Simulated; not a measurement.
**Ga across functionals**

```
CELL_PARAMETERS angstrom
1.38300 -4.02650 0.00000
1.38300 4.02650 0.00000
-0.11745 0.00000 3.32993
ATOMIC_POSITIONS crystal
Ga 0.86900 0.13100 0.25000
Ga 0.13100 0.86900 0.75000
```

Atoms are numbered in the order listed.

The cell is a measured one (Crystallography Open Database entry 9011089); the temperature and pressure of the measurement aren't taken into account, and nothing was relaxed.

One fixed cell is solved with several functionals by all-electron LAPW, scalar-relativistically. A positive pressure means that the functional wants a larger cell.

Numerical set-up: a Γ-centred 14×14×11 k mesh, Fermi–Dirac smearing of 0.05 eV, basis error target 0.5 meV/atom, no spin polarisation.

Q: One of the runs gave P (GPa) = -1.31, force Ga1 y (eV/Å) = 0.203, lowest level at Γ above −25 eV, from the valence-band top or, without a gap, the Fermi level (eV) = -15.69. Which setting was it?
A. PBEsol
B. PBE
C. LDA
D. r²SCAN

A: D. The full set:
```tsv
setting	P (GPa)	force Ga1 y (eV/Å)	lowest level at Γ above −25 eV, from the valence-band top or, without a gap, the Fermi level (eV)
PBE	1.77	0.187	-15.14
LDA	-3.83	0.163	-15.19
PBEsol	-1.83	0.182	-15.10
r²SCAN	-1.31	0.203	-15.69
```

Timing: 4 timed runs behind this (inputs of 2 atoms) took 2.5 to 2.9 min of wall time each, on one thread of Arm Neoverse V1 (where recorded). Some hosts were shared with other jobs. The program was a development build.
